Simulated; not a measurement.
## Band structure of NbInS$_{2}$

```
Nb In S
1.0
     3.37706    0.00000    0.00000
    -1.68853    2.92462    0.00000
     0.00000    0.00000    8.20075
Nb In S
1 1 2
Direct
  0.00000 0.00000 0.50000
  0.00000 0.00000 0.00000
  0.33333 0.66667 0.69112
  0.33333 0.66667 0.30888
```

Atom numbers follow the list: Nb1, In2, S3, S4.

Structure from Materials Project entry mp-20621 (possibly hypothetical), not relaxed further.

No spin–orbit coupling, which matters for the heavy atoms here.

The calculation used DFT, r2SCAN, all-electron LAPW, scalar-relativistic.

The runs use a Γ-centred 14×14×5 k mesh, Fermi–Dirac smearing of 0.05 eV, basis error target 1 meV/atom, no spin polarisation.

Points in fractions of the reciprocal vectors of this cell: Γ (0, 0, 0), M (0.5, 0, 0), K (0.333, 0.333, 0), A (0, 0, 0.5), L (0.5, 0, 0.5), H (0.333, 0.333, 0.5). The path joins them by straight lines in the order Γ–M–K–Γ–A–L–H–A–L; legs that retrace an earlier one aren't tabulated. Energies are in eV from the Fermi level.

Problem. Is there a gap?

Solution. none: bands cross the Fermi level, a metal.

Problem. List the levels between -14 and 4.5 eV at the symmetry points.

Solution. 
Γ: -13.97, -8.49, -4.56, -3.74, -3.16 (×2), -2.26 (×2), 0.74, 2.31 (×4), 4.45
M: -13.64, -13.35, -6.49, -5.57, -5.50, -3.75, -2.98, -2.67, -2.33, -1.58, 0.00, 2.29, 2.54, 3.01, 3.93
K: -13.44, -13.25, -5.71, -5.57, -5.03, -4.80, -4.02, -3.17, -1.81, -0.53, 0.56, 0.76, 1.67, 2.77, 4.23
A: -7.67, -6.66, -3.15 (×2), -2.26 (×2), -1.12, -0.38, 2.31 (×2), 2.35 (×2), 3.48
L: -13.58, -13.42, -6.30, -5.88, -5.00, -4.10, -3.78, -2.47, -2.27, -0.89, 0.04, 2.57, 2.58, 3.51, 3.61, 4.16
H: -13.38, -13.31, -5.80, -5.34, -4.66, -4.65, -4.55, -3.81, -1.21, -0.44, 0.00, 1.46, 1.66, 3.51, 3.75, 3.97

Run time: the run behind this (4 atoms in its input) took 2.6 min (wall time) on one thread (processor not recorded). Command: `dft run input.yaml --threads 1 --pin off --max-ram 4096MiB --backend cpu --events-out ev --progress --plain --runs-dir out`. The program was a development build.
